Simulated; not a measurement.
**ZnS: competing structures**

Computed with DFT PBE, scalar-relativistic, plane waves, PAW. Settings: cutoff 420 eV, Γ-centred meshes no coarser than 0.19 Å⁻¹ for metals and 0.3 Å⁻¹ for insulators (2π included), Gaussian smearing.

Temperature and zero-point effects are left out. Larger cells and other orderings weren't all tried, so the list isn't exhaustive. The k mesh leaves about 4 meV/atom of noise in metals. Weakly bound directions are ill-defined at this level, which has no dispersion term (ZnS Cmcm). No run is spin-polarised.

```csv
#,started from,space group,atoms,V (Å³/atom),ΔE (meV/atom),gap on mesh (eV)
1,database cell,F-43m (No. 216),2,20.2,0,2.02
2,database cell,P3m1 (No. 156),20,20.2,1,2.03
3,database cell,P6_3mc (No. 186),16,20.2,1,2.03
4,database cell,R3m (No. 160),12,20.2,1,2.04
5,database cell,R3m (No. 160),10,20.2,1,2.04
6,database cell,P6_3mc (No. 186),8,20.2,1,2.05
7,database cell,R3m (No. 160),8,20.2,1,2.04
8,database cell,R3m (No. 160),6,20.2,2,2.06
9,database cell,R3m (No. 160),10,20.2,2,2.06
10,database cell,P6_3mc (No. 186),4,20.2,3,2.08
11,"CuPt (L1_1) type, changed",Fm-3m (No. 225),2,16.6,320,0.00
12,"sites of a reported ScGa cell, changed",Cmcm (No. 63),4,22.2,361,0.66
13,"sites of a reported NaC cell, changed",Immm (No. 71),4,18.1,584,0.00
```

The first two are tied within the noise. The first: Space group F-43m (No. 216), cubic, a = 5.443 Å. Around Zn lie 4 S at 2.36 Å; S is coordinated by 4 Zn at 2.36 Å. Its energy against the elements is -0.820 eV/atom. Formation energies are uncorrected and refer to the lowest elemental structures computed at the same level.

```
Zn S
1.0
     0.00000    2.72148    2.72148
     2.72148    0.00000    2.72148
     2.72148    2.72148    0.00000
Zn S
1 1
Direct
  0.75000 0.75000 0.75000
  0.00000 0.00000 0.00000
```

The second: Space group P3m1 (No. 156), trigonal, a = 3.848 Å, c = 31.449 Å. Zn on Wyckoff site a (1 atom of the primitive cell) is coordinated by 4 S at 2.36 Å; Zn on Wyckoff site c (1 atom of the primitive cell) has 4 S at 2.36 Å; around Zn on Wyckoff site c (1 atom of the primitive cell) lie 4 S at 2.36 Å; Zn on Wyckoff site b (1 atom of the primitive cell) is coordinated by 4 S at 2.36 Å.

Timing: 33 of the runs behind this (inputs of 2 to 32 atoms) took 1.6 s to 16 min of wall time each (median 20 s), on 1 to 10 threads of various AMD EPYC, Arm Neoverse and Intel Xeon processors (where recorded). Launch command of the longest: `dft run input.yaml --threads 2 --pin off --max-ram 5120MiB --backend cpu --events-out ev --progress --plain --runs-dir out`. Some hosts were shared, so the times are rough. The program was a development build.
